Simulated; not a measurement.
Crystal: Ni.

```
Ni
1.0
    -1.38372    1.38372    1.38372
     1.38372   -1.38372    1.38372
     1.38372    1.38372   -1.38372
Ni
1
Direct
  0.00000 0.00000 0.00000
```

This isn't the form of Ni at room conditions, which is fcc.

Base run:

```yaml
Program: an electronic-structure code
Functional: r2SCAN
Potentials_or_basis: all-electron LAPW, scalar-relativistic
Cutoff: 339 eV (chosen from the basis error)
Basis_error_allowed: 0.001 eV/atom
k_mesh: 13 × 13 × 13
Occupations: fermi-dirac, width 0.05 eV
Spin: collinear spin, ferromagnetic start
Starting_moments: "[1.0] μB"
```

Its results: pressure -0.3 GPa; net moment 0.65 μB per cell; site moments Ni +0.69 μB.

Task: The run is repeated on the same cell with these changes: functional from r2SCAN to LDA. What comes out?

Result: Pressure -10.3 GPa; net moment 0.55 μB per cell; site moments Ni +0.56 μB.

Wall-clock times: LDA band structure, 7 s; r2SCAN band structure, 16 s. They ran on 2 threads of Arm Neoverse V2. The times give a sense of scale, and aren't a controlled comparison. The hosts were shared, so the times are rough. The program was a development build.
